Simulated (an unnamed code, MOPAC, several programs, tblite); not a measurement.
Energy against volume for Ca3AsBr3 (Pm-3m) from a database of computed structures, at fixed shape and fractional coordinates, computed by several methods (PBE and r2SCAN, where shown, with plane waves in the unnamed code); the cell shown is that of r2SCAN. The symmetry is Pm-3m (No. 221, cubic); a = 5.922 Å in the conventional setting, 29.66 Å³ an atom. Ca has 2 As at 2.96 Å and 4 Br at 2.96 Å; As has 6 Ca at 2.96 Å; Br has 4 Ca at 2.96 Å. Calculated for a static, non-magnetic cell. Energies count from each curve's lowest point; fits are third-order Birch-Murnaghan.

```cif
data_structure
_symmetry_space_group_name_H-M 'Pm-3m'
_symmetry_Int_Tables_number 221
_cell_length_a 5.9216
_cell_length_b 5.9216
_cell_length_c 5.9216
_cell_angle_alpha 90.000
_cell_angle_beta 90.000
_cell_angle_gamma 90.000
_cell_volume 207.64
loop_
_atom_site_label
_atom_site_type_symbol
_atom_site_symmetry_multiplicity
_atom_site_Wyckoff_symbol
_atom_site_fract_x
_atom_site_fract_y
_atom_site_fract_z
_atom_site_occupancy
Ca1 Ca 3 d 0.50000 0.00000 0.00000 1
As1 As 1 a 0.00000 0.00000 0.00000 1
Br1 Br 3 c 0.00000 0.50000 0.50000 1
```

GFN2-xTB (tblite), on the shape of the cell shown, as a cluster of 56 atoms at the zone centre:
```csv
V (Å³/atom),E (meV/atom)
26.104,79.16
27.883,52.38
29.663,0.00
31.443,4.33
33.223,15.17
```
The points scatter about a smooth fit, so no fit is quoted.

PBE, on the shape of its own relaxed cell:
```tsv
V (Å³/atom)	E (meV/atom)
28.388	12.97
29.294	3.06
30.200	0.00
31.106	2.77
32.012	10.54
```
V₀ = 30.20 Å³ an atom and B₀ = 34 GPa.

GFN1-xTB (tblite), on the shape of the cell shown, as a cluster of 56 atoms at the zone centre:
```
V (Å³/atom)  E (meV/atom)
     26.104          0.00
     27.883          3.35
     29.663         30.27
     31.443         72.19
     33.223        123.27
```
This method gives a far smaller gap than DFT in a full basis, or none.
The lowest point is an end point, so the minimum isn't bracketed.

light PBE (260 eV, its own mesh), on the shape of the cell shown:
```csv
V (Å³/atom),E (meV/atom)
27.290,42.48
28.477,10.20
29.663,0.00
30.850,1.88
32.036,3.55
33.223,14.27
```
The points scatter about a smooth fit, as a low cutoff and a light mesh can make them, so no fit is quoted.

PM7 (MOPAC), on the shape of the cell shown, as a cluster of 56 atoms at the zone centre:
```
V (Å³/atom)  E (meV/atom)
     26.104        341.06
     27.883        153.17
     29.663         47.24
     31.443          0.00
     33.223         16.74
```
The points scatter about a smooth fit, so no fit is quoted.

The runs are scalar-relativistic, without spin-orbit coupling.

Wall time of the runs, where recorded: PBE single point in the unnamed code (11 runs, 7 atoms), 0.8 to 4.2 s each on 2 threads. They ran on Arm Neoverse V1. The times give a sense of scale. The hosts were shared, and the unnamed code was a development build.
